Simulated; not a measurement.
# Property card for Cr₂N

The calculation used DFT PBE, scalar-relativistic, plane waves, PAW.

Plane waves to 420 eV, a k mesh through Γ of 12×12×8 on the computed 9-atom cell and Gaussian smearing (0.10 eV); no spin polarisation.

The structure is relaxed at this level of theory with its symmetry kept.

```cif
data_structure
_symmetry_space_group_name_H-M 'P 1'
_symmetry_Int_Tables_number 1
_cell_length_a 4.7720
_cell_length_b 4.7720
_cell_length_c 4.4034
_cell_angle_alpha 90.000
_cell_angle_beta 90.000
_cell_angle_gamma 120.000
_cell_volume 86.84
loop_
_atom_site_label
_atom_site_type_symbol
_atom_site_fract_x
_atom_site_fract_y
_atom_site_fract_z
_atom_site_occupancy
Cr1 Cr 0.32581 0.00000 0.25370 1
Cr2 Cr 0.00000 0.32581 0.25370 1
Cr3 Cr 0.67419 0.67419 0.25370 1
Cr4 Cr 0.00000 0.67419 0.74630 1
Cr5 Cr 0.67419 0.00000 0.74630 1
Cr6 Cr 0.32581 0.32581 0.74630 1
N1 N 0.33333 0.66667 0.50000 1
N2 N 0.66667 0.33333 0.50000 1
N3 N 0.00000 0.00000 0.00000 1
```

```
Space group                                                       : P-31m (No. 162)
Volume per atom                                                   : 9.65 Å³
Formation energy from the elements' standard states (uncorrected) : -0.386 eV/atom
Kohn–Sham band gap                                                : none (metal)
Density of states at the Fermi level                              : 10.83 states/eV per cell
Löwdin character within 0.5 eV of the Fermi level                 : Cr 3d 95 %
Bader charges (e)                                                 : Cr (6 in the cell) 0.78, N (2 in the cell) -1.52, N (1 in the cell) -1.62
```

Spin polarisation was left out, and a magnetic state may lie lower.

A ferromagnetic start lost its moments in a first run, so spin was left out; other magnetic orders weren't tried.

Cost: 1 run of about 4.9 core-minutes, on Arm Neoverse V1 (shared hosts).